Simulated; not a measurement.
The system is CaC2.

```
Ca C
1.0
     1.94440    1.12260    3.95387
    -1.94440    1.12260    3.95387
     0.00000   -2.24520    3.95387
Ca C
1 2
Direct
  0.00000 0.00000 0.00000
  0.44709 0.44709 0.44709
  0.55292 0.55292 0.55292
```

The cell comes from a database or a generator and needn't be the stable form of this composition.

Base run:

```yaml
Program: an electronic-structure code
Functional: r2SCAN
Potentials_or_basis: built-in PAW
Cutoff: 500 eV
Density_cutoff: 2000 eV
k_mesh: 5 × 5 × 5
Occupations: fermi-dirac, width 0.05 eV
Spin: no spin polarisation
```

Its results: band gap on the k mesh 3.48 eV, indirect (least direct gap 4.27 eV); pressure -1.9 GPa; largest force 0.690 eV/Å.

Q: The run is repeated on the same cell with these changes: functional from r2SCAN to PBEsol; cutoff from 500 eV to 420 eV; density cutoff from 2000 eV to 1680 eV. What comes out?

A: Band gap on the k mesh 2.96 eV, indirect (least direct gap 3.84 eV); pressure -2.6 GPa; largest force 0.034 eV/Å.

r2SCAN gives the wider gap, since meta-GGAs in the generalised Kohn-Sham scheme recover part of the derivative discontinuity.

Caveats: odd divisions of the mesh miss points on the zone boundary, where band edges often lie, so the gap on the mesh can be too wide; the PAW data sets come from PBE, with cores solved anew for the run's functional, which leaves a small shift of forces and pressure; the density of states is complete only up to the lowest level of the last band computed.

A k mesh can miss the band edges.

Not every run made on this cell is shown here.

Of two timed runs behind this (inputs of 3 atoms), the shorter needed 2 s of wall time and the longer 4.3 s, on 2 threads of Arm Neoverse V1. Launch command: `dft run input.yaml --threads 2 --pin off --max-ram 5632MiB --backend cpu --events-out ev --progress --plain --runs-dir out`. The hosts were shared with other jobs. The program was a development build.
